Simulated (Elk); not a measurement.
## Turning relativity up and down in CsH

```
CELL_PARAMETERS angstrom
0.00000 3.18800 3.18800
3.18800 0.00000 3.18800
3.18800 3.18800 0.00000
ATOMIC_POSITIONS crystal
Cs 0.00000 0.00000 0.00000
H 0.50000 0.50000 0.50000
```

The cell is entry 9008622 of the Crystallography Open Database, unrelaxed.

All numbers are PBE results (with spin–orbit coupling) from Elk 11.2.3 (with local patches), with a Γ-centred 9×9×9 k mesh, Fermi–Dirac smearing of 0.054 eV, R·Kmax = 7.5, lmax = 8, sphere radii Cs 3.08, H 1.54 bohr, no spin polarisation. Methods: all-electron APW+lo with Dirac cores.

Elk adds spin–orbit coupling in a second variation, which leaves splittings of heavy p states low (gaps of thallium halides came out 0.2 eV above those of Dirac's equation). Elk's basis wasn't converged run by run; on seven test crystals its gaps without spin–orbit coupling lay within 0.04 eV of a second all-electron code.

The speed of light is multiplied by the factor in the first column at a fixed cell: 100 is the non-relativistic limit, and factors under 1 make relativity stronger than in nature. Core levels are depths below the Fermi level (valence top where gapped).

```
c/c0  gap (eV)  Cs 4s (eV)  Cs 4p splitting (eV)  sphere electrons − Z, Cs
   1      2.32       214.7                     ?                    -1.541
1.15      2.34       210.3                 10.12                    -1.548
   5      2.36       198.5                  0.49                    -1.572
 100      2.36       197.9                  0.00                    -1.573
```

(1) What belongs in the row "1", column "Cs 4p splitting (eV)"?

(2) One more run gave gap (eV) = 2.30, Cs 4s (eV) = 219.2, Cs 4p splitting (eV) = 17.49, sphere electrons − Z, Cs = -1.535. By which factor was the speed of light scaled?

(3) How does the Cs 4p splitting scale with c?

Answers

(1) 13.77.

(2) 0.9. The s level of the table deepens steadily as c falls, which places it among the rows.

(3) From c/c0 = 1 to 5 it falls from 13.77 to 0.49 eV, a power of c^-2.07. First-order theory gives c^−2, which holds well here.

Timing: 5 timed runs behind this (inputs of 2 atoms) needed 63 s to 2.7 min of wall time each (median 67 s), on one thread of Arm Neoverse V1. Launch command: `OMP_NUM_THREADS=1 elk`. The hosts were shared, so the times are rough.
